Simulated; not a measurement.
**Al2HgS4 (I-4): zone-centre phonons and dielectric response**

Perturbation theory with PBEsol in a plane-wave code on the PBEsol cell, ground state and force constants on a 6×6×6 mesh. Spin-unpolarised throughout; all numbers are computed.

The symmetry is I-4 (No. 82, tetragonal); conventional cell a = 5.509 Å, c = 10.202 Å, 22.12 Å³ an atom. Around Al lie 4 S at 2.26 Å; around Hg lie 4 S at 2.54 Å; around S lie 2 Al at 2.26 Å and 1 Hg at 2.54 Å.

```
Al Hg S
1.0
    -2.75456    2.75456    5.10086
     2.75456   -2.75456    5.10086
     2.75456    2.75456   -5.10086
Al Hg S
2 1 4
Direct
  0.25000 0.75000 0.50000
  0.50000 0.50000 0.00000
  0.00000 0.00000 0.00000
  0.13487 0.59156 0.00117
  0.59039 0.13370 0.99883
  0.40844 0.40961 0.54331
  0.86630 0.86513 0.45669
```

Optical modes without the longitudinal term:
```
ω (cm⁻¹)  degeneracy  IR intensity, summed over the level ((D/Å)²/amu)
      65           2                                              1.30
      66           1                                              0.30
     169           2                                              0.28
     188           1                                              1.90
     212           1                                              0.00
     240           2                                              4.76
     269           1                                              3.30
     298           1                                              0.00
     358           1                                              0.00
     387           1                                             10.05
     410           2                                             24.24
     440           2                                             17.58
     449           1                                              7.77
```

All optical modes at Γ are real, from 65 to 449 cm⁻¹ without the longitudinal term; this says nothing of other wave vectors. With the long-range field the highest mode reaches 481 cm⁻¹. Of the real levels 10 are infrared active, the strongest at 410 cm⁻¹.

ε∞: 6.12 along x and y, 5.71 along z. With the ions relaxed, ε⁰ is 10.5 along x and y, 9.5 along z. Born charges, averaged over directions: Al +2.57 to +2.62, Hg +2.35, S -1.88 e.

For comparison, on the r2SCAN cell the mean ε∞ is 5.72 with PBE.

Cost: 6 timed runs behind this took 12 s to 8 min of wall time each (median 38 s), on 2 threads of AMD EPYC 7R13 (Zen 3). For example: PBE band structure (7 atoms), 12 s; PBE relaxation (7 atoms), 22 s; PBEsol relaxation (7 atoms), 31 s; r2SCAN relaxation (7 atoms), 46 s; PBEsol phonon run, 8 min. Launch command: `dft run input.yaml --threads 2 --pin off --max-ram 29491MiB --backend cpu --events-out ev --progress --plain --runs-dir out`. Each time covers all that its run computed. The hosts were shared with other jobs. The program was a development build.
